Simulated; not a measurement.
**LDA, PBE, PBEsol and r²SCAN on AlRu**

```
Al Ru
1.0
     2.99160    0.00000    0.00000
     0.00000    2.99160    0.00000
     0.00000    0.00000    2.99160
Al Ru
1 1
Cartesian
  0.0000 0.0000 0.0000
  1.4958 1.4958 1.4958
```

Atom numbers follow the list: Al1, Ru2.

The cell is COD entry 1527371, as deposited and not checked against the literature; nothing was relaxed.

Spin polarisation is left out, and whether a magnetic state lies lower isn't shown here.

One fixed cell is solved with several functionals by full-potential LAPW, scalar-relativistically. A positive pressure means that the functional wants a larger cell.

The runs use a Γ-centred 12×12×12 k mesh, Fermi–Dirac smearing of 0.05 eV, basis error target 1 meV/atom, no spin polarisation.

(1) One of the runs gave P (GPa) = -8.24, lowest level at Γ above −25 eV, from the valence-band top or, without a gap, the Fermi level (eV) = -9.66. Which setting was it?
A. r²SCAN
B. PBE
C. PBEsol
D. LDA

Results:

(1) D. The full set:
```json
{"setting": "PBE", "P (GPa)": "2.43", "lowest level at Γ above −25 eV, from the valence-band top or, without a gap, the Fermi level (eV)": "-9.66"}
{"setting": "LDA", "P (GPa)": "-8.24", "lowest level at Γ above −25 eV, from the valence-band top or, without a gap, the Fermi level (eV)": "-9.66"}
{"setting": "PBEsol", "P (GPa)": "-3.42", "lowest level at Γ above −25 eV, from the valence-band top or, without a gap, the Fermi level (eV)": "-9.67"}
{"setting": "r²SCAN", "P (GPa)": "-2.00", "lowest level at Γ above −25 eV, from the valence-band top or, without a gap, the Fermi level (eV)": "-10.14"}
```

Cost: 4 timed runs behind this (inputs of 2 atoms) took 11 to 16 s of wall time each, on one thread (processor not recorded). The program was a development build.
